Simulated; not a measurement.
The system is LuAs.

```
CELL_PARAMETERS angstrom
0.00000 2.83819 2.83819
2.83819 0.00000 2.83819
2.83819 2.83819 0.00000
ATOMIC_POSITIONS crystal
Lu 0.50000 0.50000 0.50000
As 0.00000 0.00000 0.00000
```

The cell is a database's computed one.

```yaml
Program: an electronic-structure code
Task: relaxation of cell and atoms
Functional: BLYP
Potentials_or_basis: all-electron LAPW, scalar-relativistic
Basis_error_allowed: 0.001 eV/atom
k_mesh: 8 × 8 × 8
Occupations: fermi-dirac, width 0.05 eV
Spin: no spin polarisation
```

At the start: volume 22.86 Å³/atom.

How do energy, volume and symmetry change on relaxing?

Over 4 steps the energy falls by 19.4 meV/atom and the volume is 24.25 Å³/atom (+6.1 %); space group Fm-3m (No. 225, to 0.05 Å).

The path:
| step | energy change (eV) | largest force (eV/Å) | volume (Å³) |
| --- | --- | --- | --- |
| 1 | 0.0000 | 0.0000 | 45.73 |
| 2 | -0.0388 | 0.0000 | 48.54 |
| 3 | -0.0388 | 0.0000 | 48.49 |
| 4 | -0.0388 | 0.0000 | 48.49 |

Final structure:
```
Lu As
1.0
     0.00000    2.89434    2.89434
     2.89434    0.00000    2.89434
     2.89434    2.89434    0.00000
Lu As
1 1
Cartesian
  2.8943 2.8943 2.8943
  0.0000 0.0000 0.0000
```

Timing: the BLYP cell relaxation behind this (2 atoms in its input) took 42 s (wall time) on one thread of Arm Neoverse V1, with a peak memory of 0.33 GiB. Launch command: `dft run input.yaml --threads 1 --pin off --max-ram 3072MiB --backend cpu --events-out ev --progress --plain --runs-dir out`. The host was shared, and the program was a development build.
